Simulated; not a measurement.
Runs of the program on TiSe2. It takes space group P-3m1 (No. 164, trigonal). Conventional cell: a = 3.536 Å, b = 3.536 Å, c = 6.004 Å, α = 90.00°, β = 90.00°, γ = 120.00°. Se (site symmetry 3m) is surrounded by 3 Ti at 2.55 Å. Around Ti (site symmetry -3m) lie 6 Se at 2.55 Å.

```csv
task,level,cell,k mesh,points for each segment of the path,gap on the mesh (eV),pressure (GPa),largest force (eV/Å)
single point,PBE,as given,9 × 9 × 5,-,none,1.5,0.07
single point,PBE,"atoms moved at random, drawn with an rms of 0.05 Å",9 × 9 × 5,-,none,1.5,0.49
relaxation of cell and atoms,HISS,relaxed,5 × 5 × 3,-,0.57,0.0,-
band structure,HISS,as given,5 × 5 × 3,4,0.29,0.0,(a)
```

Alike in all rows: potentials or basis built-in PAW; no spin polarisation; cutoff (eV) 420; smearing fermi-dirac 0.05 eV.

Problem. Estimate the missing entries.

Solution. (a) 0.51.

Caveats: the PAW data sets come from PBE, with cores solved anew for the run's functional, which leaves a small shift of forces and pressure (some runs); this functional lacks dispersion, which binds the layers, so the pressure and a relaxed spacing across them are unreliable (some runs); odd divisions of the mesh miss points on the zone boundary, where band edges often lie, so the gap on the mesh can be too wide (some runs); the plane-wave basis is chosen anew once the cell has moved, so the energies of steps on either side of that aren't comparable (some runs); the k mesh misses the band edges, so the gap on the mesh is wider than the one along the path (some runs); the thresholds are loose for stress (some runs).

A k mesh can miss the band edges, and the runs leave out spin-orbit coupling on Se.

A gap of «none» marks a metal or a gap under the smearing width.

Wall times with 3 atoms in the input: PBE single point (2 runs), 8.4 to 23 s each on one thread of Intel Xeon at 2.3 GHz; HISS band structure, 1.8 min on 2 threads of AMD EPYC 9R45 (Zen 5); HISS cell relaxation, 2 min on 2 threads of AMD EPYC 9R45 (Zen 5). Launch command of the longest: `dft run input.yaml --threads 2 --pin off --max-ram 5632MiB --backend cpu --events-out ev --progress --plain --runs-dir out`. Each time covers all that its run computed. The hosts were shared, and the program was a development build.
